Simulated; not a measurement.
## NbRu (C2/m): energy against the cell's spin moment

```
Nb Ru
1.0
     2.32893   -1.63712    0.00000
     2.32893    1.63712    0.00000
    -0.01449    0.00000    4.23709
Nb Ru
1 1
Direct
  0.00000 0.00000 0.00000
  0.50000 0.50000 0.50000
```

The geometry is a structure from the Materials Project, held fixed and not relaxed.

Settings: PBEsol, 12×12×8 k mesh, Fermi–Dirac smearing of 0.08 eV. PAW means the program on its default frozen-core files; LAPW is all-electron LAPW. Site moments are integrated in spheres about the atoms, whose radii differ between the methods. Start moments of the first PAW run (μB): Nb1 1, Ru2 1.5.

Each run fixes M = N↑ − N↓ with two Fermi levels; the holding field B = (E_F↑ − E_F↓)/2μB is the slope of the free energy against M over μB. Energies count from each method's free run. The held moment starts spread evenly over Nb1, Ru2.

The free PAW run: The moments died out: the run ends unmagnetised.

```
M (μB/cell)  ΔF PAW (meV/cell)  ΔF LAPW (meV/cell)  B, PAW (T)  largest site moment, PAW (μB)  pressure, PAW (GPa)
       0.00                0.0                   –           –                           0.00                -10.0
       0.20               +3.2                   –        +565                           0.15                -10.0
       0.40              +13.5               +13.4           ?                           0.29                    ?
       0.70              +45.7               +45.6       +2547                           0.49                 -9.2
       1.00             +103.9              +103.6       +4211                           0.68                 -8.5
       1.50             +273.7              +273.4       +7624                           0.95                 -6.7
       2.00             +550.2                   –      +11463                           1.16                 -4.2
       2.80            +1202.0             +1201.8      +16364                           1.45                  1.3
```

What belongs in the row "0.40", column "B, PAW (T)"?

+1231.

Fill in "pressure, PAW (GPa)" for the row "0.40".

-9.8.

The unpolarised density of states at the Fermi level, averaged over the smearing, is 2.44 states/eV per cell. What Stoner enhancement follows from the smallest held moment?

S = M/(μB·B·N) = 0.20/(0.0327 eV × 2.44/eV) ≈ 2.5, so I·N/2 ≈ 0.60; the Stoner criterion for ferromagnetism asks for 1. On this mesh S is a rough figure.

Fit ΔF = E₀ + a₂M² + a₄M⁴ to the PAW points up to M = 1.00 μB, leaving out M = 0.70. What does the fit give, and how well does it predict the point left out?

E₀ = 0.0 meV, a₂ = +80.55 meV/μB², a₄ = +23.377 meV/μB⁴, with a worst miss of 0.0 meV. At M = 0.70 it gives +45.1 meV against the computed +45.7. Since a₂ > 0 the fit has its minimum at M = 0.

Separate runs put a uniform field on the spins (g = 2):

```json
{"field (T)": "200", "M PAW (μB/cell)": "0.073", "M LAPW (μB/cell)": "0.073"}
{"field (T)": "1000", "M PAW (μB/cell)": "0.336", "M LAPW (μB/cell)": "0.337"}
{"field (T)": "3000", "M PAW (μB/cell)": "0.788", "M LAPW (μB/cell)": "0.789"}
```

The PAW files were made with PBE; the program remakes their cores once for the run's functional and then keeps them frozen. The runs typed with the search for lower states off end where their start leads. The magnetic state is the one that this cell and start allow. It needn't be the compound's measured order, which may need a larger cell or be absent.

Cost: 22 timed runs behind this (inputs of 2 atoms) needed 14 s to 5.7 min of wall time each (median 47 s), on one thread of Arm Neoverse V1. Launch command: `dft run input.yaml --threads 1 --pin off --max-ram 3072MiB --backend cpu --events-out ev --progress --plain --runs-dir out`. The hosts were shared, and the program was a development build.
